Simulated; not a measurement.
# ScAs (database structure): how the settings move a relaxation

Question: which choices in the input matter for ScAs (database structure)?

Computed with an electronic-structure code (reference: DFT r2SCAN, plane waves, PAW, scalar-relativistic, no spin polarisation, unless a step's input says otherwise).

### 1 The structure to begin with

The structure is cubic, space group Fm-3m (No. 225). Conventional cell: a = 5.543 Å, b = 5.543 Å, c = 5.543 Å, α = 90.00°, β = 90.00°, γ = 90.00°. As (site symmetry m-3m) is surrounded by 6 Sc at 2.77 Å. Sc (site symmetry m-3m) is surrounded by 6 As at 2.77 Å.

Coordinates:

```xyz
2
Lattice="0.0000 2.7717 2.7717 2.7717 0.0000 2.7717 2.7717 2.7717 0.0000" Properties=species:S:1:pos:R:3 pbc="T T T"
As    2.7717    2.7717    2.7717
Sc    0.0000    0.0000    0.0000
```

### 2 Baseline

Input file input.yaml:

```yaml
crystal:
  lattice:
    - [0.0, 2.771691, 2.771691]
    - [2.771691, 0.0, 2.771691]
    - [2.771691, 2.771691, 0.0]
  atoms:
    - { symbol: As, position: [0.5, 0.5, 0.5] }
    - { symbol: Sc, position: [0.0, 0.0, 0.0] }
  symmetry: { tolerance: 0.0003 }
kpoints:
  mp_grid: { grid: [6, 6, 6], shift: [0, 0, 0] }
magnetization:
  spin_polarized: false
scf:
  occupations: { method: fermi_dirac }
hamiltonian:
  pseudopotentials: { kind: paw }
  xc: r2scan
basis:
  ecutwfc: 500
output:
  forces: true
  stress: true
  eigenvalues: true
relax:
  max_steps: 40
  cell: {}
```

Launch:

```
> dft run input.yaml --threads 1 --pin off --max-ram 2560MiB --backend cpu --events-out ev --progress --plain --runs-dir out
```

Standard output (excerpt; [...] marks lines left out):

```text
Warning: RAYON_NUM_THREADS=1 ignored (pool sized by the plan → 1); use --threads N
[...]
Pseudopotentials: kind: paw
Pseudopotential: As, paw, valence charge 15, recommended cutoff 500 eV (meta_gga), As.paw
Pseudopotential: Sc, paw, valence charge 11, recommended cutoff 500 eV (meta_gga), Sc.paw
Functional definition: r2SCAN
[...]
Crystal: 2 atoms, lattice volume = 42.586 Å³
Basis set: ecut = 500 eV, 1067 PW (Γ), exchange–correlation on 120×120×120 points (64 copies of the dense FFT grid, shifted against one another)
Bands: 17, of which v1, the nominal top of the filled ones, is band 13 counted from 1 (12 counted from 0)
Symmetry: 48 space group operations
Space group: Fm-3m (ITA 225), of the structure as read, at distance tolerance 1.0e-3 Å
k-points: 16 of 216
[...]
SCF iter   1: F=—  HF=-7008.355390 eV  |F-HF|=—  |Δ(HF+E_count)|=         —  Δρ=1.42e-2  dr2=1.46e-1  dr2_τ=8.80e-3  ethr=1.77e-3  ⟨swp⟩=4.4  Hψ=1112  notcnv=0
[...]
relax step   1: F+E_penalty+E_count = -7008.36476659 eV  Δ(F+E_penalty+E_count) = +0.000e0 eV  max|allowed force component| = 2.630e-30 eV/Å  Δτ_max = 0.0000 Å  P = -3.147 GPa  Ω = 42.586 Å³  (8 SCF iters, dr2 threshold 1.00e-7 eV, accepted)
[...]
SCF converged after 5 iterations
Free energy (F): -7008.380341 eV
[...]
E sigma→0 (E₀):  -7008.376245 eV
Entropy (-TS):   -0.008191 eV (-4.095 meV/atom)
Fermi energy:    10.840317 eV
[...]
--- Forces (eV/Å), atoms counted from 1 ---
  atom   1  As     0.00000000     0.00000000     0.00000000
  atom   2  Sc    -0.00000000     0.00000000     0.00000000
[...]
--- Stress (GPa, compression-positive) ---
       -0.014858      -0.000000      -0.000000
       -0.000000      -0.014858      -0.000000
       -0.000000      -0.000000      -0.014858
  P = ⅓ Tr σ = -0.0149 GPa (-0.149 kbar)
--- Band table (eV; the first three rows and the last of 16) ---
  k-point 0: bands = ["-40.8334", "-24.2898", "-24.2898", "-24.2724", "-24.2724", "-24.2724", "-18.4377", "-18.4377", "-18.4377", "-1.2012", "11.7814", "11.7814", "11.7814", "12.1615", "12.1615", "12.1615", "12.4696"]
[...]
--- Relaxed structure (4 steps of the walk, 4 accepted, 1 SCFs on fresh bases) ---
  F+E_penalty+E_count = -7008.38034082 eV   max|allowed force component| = 1.249e-30 eV/Å   (the final SCF, on the basis selected at the relaxed cell)
  cell:  # Å, volume = 41.0537 Å³
    - [-1.8152262867190538e-34, 2.7380460785505862, 2.7380460785505862]
    - [2.7380460785505862, 3.8215290246716915e-34, 2.7380460785505862]
    - [2.7380460785505862, 2.7380460785505862, 2.0381488131582358e-34]
  atoms:
    - { symbol: As, position: [0.5, 0.5, 0.5] }
    - { symbol: Sc, position: [-6.514287930576133e-36, 1.8095244251628242e-35, 3.25714396529429e-35] }
```

Run time: 12 s. Hardware: 1 thread of Arm Neoverse V2, shared host; peak memory 0.49 GiB.

### 3 Changing settings: n_extra_bands 1, chi_scale 0.3

input.yaml: that of step 2 with these lines changed.

```diff
@@ -15,2 +15,4 @@
   occupations: { method: fermi_dirac }
+  n_extra_bands: 1
+  initial_density: { chi_scale: 0.3 }
 hamiltonian:
```

Launch:

```
> dft run input.yaml --threads 1 --pin off --max-ram 2560MiB --backend cpu --events-out ev --progress --plain --runs-dir out
```

Standard output (excerpt; [...] marks lines left out):

```text
Warning: RAYON_NUM_THREADS=1 ignored (pool sized by the plan → 1); use --threads N
scf.n_extra_bands = 1 over 13 filled bands (N_el = 26.0): the run solves 14 bands
[...]
[... 4 set-up lines as earlier in the session ...]
[...]
Crystal: 2 atoms, lattice volume = 42.586 Å³
Basis set: ecut = 500 eV, 1067 PW (Γ), exchange–correlation on 120×120×120 points (64 copies of the dense FFT grid, shifted against one another)
Bands: 14, of which v1, the nominal top of the filled ones, is band 13 counted from 1 (12 counted from 0)
[... 2 set-up lines as earlier in the session ...]
k-points: 16 of 216
[...]
--- Stress (GPa, compression-positive) ---
       -0.015544      -0.000000      -0.000000
       -0.000000      -0.015544      -0.000000
       -0.000000      -0.000000      -0.015544
  P = ⅓ Tr σ = -0.0155 GPa (-0.155 kbar)
--- Band table (eV; the first three rows and the last of 16) ---
  k-point 0: bands = ["-40.8335", "-24.2899", "-24.2899", "-24.2725", "-24.2725", "-24.2725", "-18.4378", "-18.4378", "-18.4378", "-1.2013", "11.7813", "11.7813", "11.7813", "12.1614"]
[...]
--- Relaxed structure (4 steps of the walk, 4 accepted, 1 SCFs on fresh bases) ---
  F+E_penalty+E_count = -7008.38034069 eV   max|allowed force component| = 9.203e-31 eV/Å   (the final SCF, on the basis selected at the relaxed cell)
  cell:  # Å, volume = 41.0540 Å³
    - [-6.623983642764268e-34, 2.738052810387341, 2.738052810387341]
    - [2.738052810387341, 7.643058049343387e-35, 2.738052810387341]
    - [2.738052810387341, 2.738052810387341, 2.5476860164478e-35]
  atoms:
    - { symbol: As, position: [0.5, 0.5, 0.5] }
    - { symbol: Sc, position: [-2.7504771262512874e-35, 2.0266673561857132e-35, 2.895239080264434e-35] }
```

Wall time 10 s (1 thread of Arm Neoverse V2, shared host); peak memory 0.47 GiB.

Energy and cycle count are those of the reference, so the change (band count and start) left the result and the number of cycles as they were.

### 4 Changing settings: scf.algorithm direct_min, dr2_threshold 1.0e-08, accuracy medium

input.yaml: that of step 2 with these lines changed.

```diff
@@ -15,2 +15,4 @@
   occupations: { method: fermi_dirac }
+  algorithm: direct_min
+  convergence: { dr2_threshold: 1.0e-08 }
 hamiltonian:
@@ -27 +29,2 @@
   cell: {}
+accuracy: medium
```

Launch:

```
> dft run input.yaml --threads 1 --pin off --max-ram 2560MiB --backend cpu --events-out ev --progress --plain --runs-dir out
```

Standard output (excerpt; [...] marks lines left out):

```text
Warning: relax.cell: scf.convergence.dr2_threshold = 1e-8 eV is looser than the 2e-10 eV advised for a relaxation that steers and ends on the stress (1e-10 eV for each atom of the cell: 2). What an SCF threshold leaves in a stress goes as its square root, and in the free energy as the [...]
Warning: RAYON_NUM_THREADS=1 ignored (pool sized by the plan → 1); use --threads N
[...]
[... 4 set-up lines as earlier in the session ...]
[...]
Crystal: 2 atoms, lattice volume = 42.586 Å³
Basis set: ecut = 500 eV, 1067 PW (Γ), exchange–correlation on 120×120×120 points (64 copies of the dense FFT grid, shifted against one another)
Bands: 17, of which v1, the nominal top of the filled ones, is band 13 counted from 1 (12 counted from 0)
[... 2 set-up lines as earlier in the session ...]
[...]
  atom   1  As     0.00000000    -0.00000000     0.00000000
  atom   2  Sc    -0.00000000     0.00000000     0.00000000
[...]
--- Stress (GPa, compression-positive) ---
       -0.015225      -0.000000      -0.000000
       -0.000000      -0.015225      -0.000000
       -0.000000      -0.000000      -0.015225
  P = ⅓ Tr σ = -0.0152 GPa (-0.152 kbar)
--- Band table (eV; the first three rows and the last of 16) ---
  k-point 0: bands = ["-40.8334", "-24.2898", "-24.2898", "-24.2723", "-24.2723", "-24.2723", "-18.4378", "-18.4378", "-18.4378", "-1.2012", "11.7814", "11.7814", "11.7814", "12.1614", "12.1614", "12.1614", "12.4695"]
[...]
--- Relaxed structure (4 steps of the walk, 4 accepted, 1 SCFs on fresh bases) ---
  F+E_penalty+E_count = -7008.38034077 eV   max|allowed force component| = 2.038e-30 eV/Å   (the final SCF, on the basis selected at the relaxed cell)
  cell:  # Å, volume = 41.0538 Å³
    - [-6.369215041119491e-35, 2.738048982479545, 2.738048982479545]
    - [2.738048982479545, -1.1464587074015066e-34, 2.738048982479545]
    - [2.738048982479545, 2.738048982479545, -1.579565330197633e-33]
  atoms:
    - { symbol: As, position: [0.5, 0.5, 0.5] }
    - { symbol: Sc, position: [-1.5923814941441416e-35, 1.0857146550978089e-35, 4.56000155141324e-35] }
```

Wall time 27 s (1 thread of Arm Neoverse V2, shared host); peak memory 0.49 GiB.

The changed solver and convergence setting doesn't alter the result here (within 0.5 meV/atom). Cost: 27 SCF cycles against 30, 27 s against 12 s.

### 5 Changing settings: mp_grid.grid [8, 8, 8], occupations.method tetrahedron_uncorrected

input.yaml: that of step 2 with these lines changed.

```diff
@@ -10,3 +10,3 @@
 kpoints:
-  mp_grid: { grid: [6, 6, 6], shift: [0, 0, 0] }
+  mp_grid: { grid: [8, 8, 8], shift: [0, 0, 0] }
 magnetization:
@@ -14,3 +14,3 @@
 scf:
-  occupations: { method: fermi_dirac }
+  occupations: { method: tetrahedron_uncorrected }
 hamiltonian:
```

Launch:

```
> dft run input.yaml --threads 1 --pin off --max-ram 2560MiB --backend cpu --events-out ev --progress --plain --runs-dir out
```

Standard output (excerpt; [...] marks lines left out):

```text
Warning: relax: with tetrahedron occupations the Hellmann–Feynman forces and the energy need not agree along the walk (scf.occupations.method in the input reference, under Limitations); prefer a smearing scheme for the relaxation and re-run the relaxed geometry with tetrahedron [...]
Warning: RAYON_NUM_THREADS=1 ignored (pool sized by the plan → 1); use --threads N
[...]
[... 4 set-up lines as earlier in the session ...]
[...]
Crystal: 2 atoms, lattice volume = 42.586 Å³
Basis set: ecut = 500 eV, 1067 PW (Γ), exchange–correlation on 120×120×120 points (64 copies of the dense FFT grid, shifted against one another)
Bands: 17, of which v1, the nominal top of the filled ones, is band 13 counted from 1 (12 counted from 0)
[... 2 set-up lines as earlier in the session ...]
[...]
  atom   1  As     0.00000000    -0.00000000    -0.00000000
  atom   2  Sc    -0.00000000     0.00000000    -0.00000000
[...]
--- Stress (GPa, compression-positive) ---
       -0.013808      -0.000000       0.000000
        0.000000      -0.013808      -0.000000
       -0.000000      -0.000000      -0.013808
  P = ⅓ Tr σ = -0.0138 GPa (-0.138 kbar)
--- Band table (eV; the first three rows and the last of 29) ---
  k-point 0: bands = ["-40.8772", "-24.2956", "-24.2956", "-24.2783", "-24.2783", "-24.2783", "-18.4804", "-18.4804", "-18.4804", "-1.2103", "11.7594", "11.7594", "11.7594", "12.1307", "12.1307", "12.1307", "12.4341"]
[...]
--- Relaxed structure (4 steps of the walk, 4 accepted, 1 SCFs on fresh bases) ---
  F+E_penalty+E_count = -7008.36581493 eV   max|allowed force component| = 1.972e-30 eV/Å   (the final SCF, on the basis selected at the relaxed cell)
  cell:  # Å, volume = 41.1292 Å³
    - [-9.55382256167924e-35, 2.739724125047536, 2.739724125047536]
    - [2.739724125047536, 8.407363854277723e-34, 2.739724125047536]
    - [2.739724125047536, 2.739724125047536, -7.197212996465021e-34]
  atoms:
    - { symbol: As, position: [0.5, 0.5, 0.5] }
    - { symbol: Sc, position: [-1.6647624711507913e-35, 1.6647624711507822e-35, 1.6647624711506844e-35] }
```

It took 14 s on 1 thread of Arm Neoverse V2, shared host; peak memory 0.51 GiB.

Changing the k-point mesh and smearing moves the energy by +5.2 meV/atom (σ→0 values), and the final volume goes from 41.05 to 41.13 Å³. More than one kind of setting changed, and this run alone doesn't tell their shares apart.

### 6 A run with other settings

input.yaml: that of step 2 with these lines changed.

```diff
@@ -2,5 +2,5 @@
   lattice:
-    - [0.0, 2.771691, 2.771691]
-    - [2.771691, 0.0, 2.771691]
-    - [2.771691, 2.771691, 0.0]
+    - [0.0, 1.9401837, 1.9401837]
+    - [1.9401837, 0.0, 1.9401837]
+    - [1.9401837, 1.9401837, 0.0]
   atoms:
@@ -15,2 +15,3 @@
   occupations: { method: fermi_dirac }
+  max_iter: 80
 hamiltonian:
```

Launch:

```
> dft run input.yaml --threads 1 --pin off --max-ram 2560MiB --backend cpu --events-out ev --progress --plain --runs-dir out
```

Standard output (excerpt; [...] marks lines left out):

```text
Warning: RAYON_NUM_THREADS=1 ignored (pool sized by the plan → 1); use --threads N
[...]
[... 4 set-up lines as earlier in the session ...]
[...]
Crystal: 2 atoms, lattice volume = 14.607 Å³
Basis set: ecut = 500 eV, 339 PW (Γ), exchange–correlation on 96×96×96 points (64 copies of the dense FFT grid, shifted against one another)
Bands: 17, of which v1, the nominal top of the filled ones, is band 13 counted from 1 (12 counted from 0)
[... 1 set-up line as earlier in the session ...]
Space group: Fm-3m (ITA 225), of the structure as read, at distance tolerance 7.3e-4 Å
k-points: 16 of 216
[...]
        0.005273      -0.000000      -0.000000
       -0.000000       0.005273      -0.000000
       -0.000000       0.000000       0.005273
  P = ⅓ Tr σ = 0.0053 GPa (0.053 kbar)
--- Band table (eV; the first three rows and the last of 16) ---
  k-point 0: bands = ["-40.8294", "-24.2868", "-24.2868", "-24.2694", "-24.2694", "-24.2694", "-18.4338", "-18.4338", "-18.4338", "-1.1992", "11.7849", "11.7849", "11.7849", "12.1646", "12.1646", "12.1646", "12.4730"]
[...]
--- Relaxed structure (13 steps of the walk, 13 accepted, 2 SCFs on fresh bases) ---
  F+E_penalty+E_count = -7008.38034401 eV   max|allowed force component| = 1.381e-30 eV/Å   (the final SCF, on the basis selected at the relaxed cell)
  cell:  # Å, volume = 41.0447 Å³
    - [-1.2515510268832951e-33, 2.7378458994760337, 2.7378458994760337]
    - [2.7378458994760337, 5.370044702847183e-33, 2.7378458994760337]
    - [2.7378458994760337, 2.7378458994760337, 2.6233204450610883e-33]
  atoms:
    - { symbol: As, position: [0.5, 0.5, 0.5] }
    - { symbol: Sc, position: [1.7061230294411354e-35, -1.706123029441206e-35, -2.2231300080595647e-35] }
```

It took 24 s on 1 thread of Arm Neoverse V2, shared host; peak memory 0.49 GiB.

### 7 Checking the result

The program finished normally. Convergence says nothing about whether the input makes sense.

The structure was scaled down until the atoms press into each other. The shortest distance in the input is 1.94 Å, between atoms 1 (As) and 2 (Sc).

What to do: use the intended lattice or bond lengths.

Changing the structure hardly moves the energy: 0.0 meV/atom. The relaxation brings both starts to the same end. Cost: 96 SCF cycles against 30, 24 s against 12 s.

### 8 Comparison

```tsv
run	ending	energy change	pressure (GPa)	gap (eV)	force (eV/Å)	cycles	time
reference	converged	0	0.0	0.00	0.00	30	12 s
1: n_extra_bands 1, chi_scale 0.3	converged	0.0 meV/atom	0.0	0.00	0.00	30	10 s
2: scf.algorithm direct_min, dr2_threshold 1.0e-08, accuracy medium	converged	0.0 meV/atom	0.0	0.00	0.00	27	27 s
3: mp_grid.grid [8, 8, 8], occupations.method tetrahedron_uncorrected	converged	+5.2 meV/atom (σ→0)	0.0	0.00	0.00	32	14 s
4: structure	converged	0.0 meV/atom	0.0	0.00	0.00	96	24 s
```

What this shows: Of the variants the dearest is «scf.algorithm direct_min, dr2_threshold 1.0e-08, accuracy medium» (27 s), the cheapest «n_extra_bands 1, chi_scale 0.3» (10 s), on a shared host.

The reference is no final answer either: its mesh is coarse for a cell with so small a gap or none.
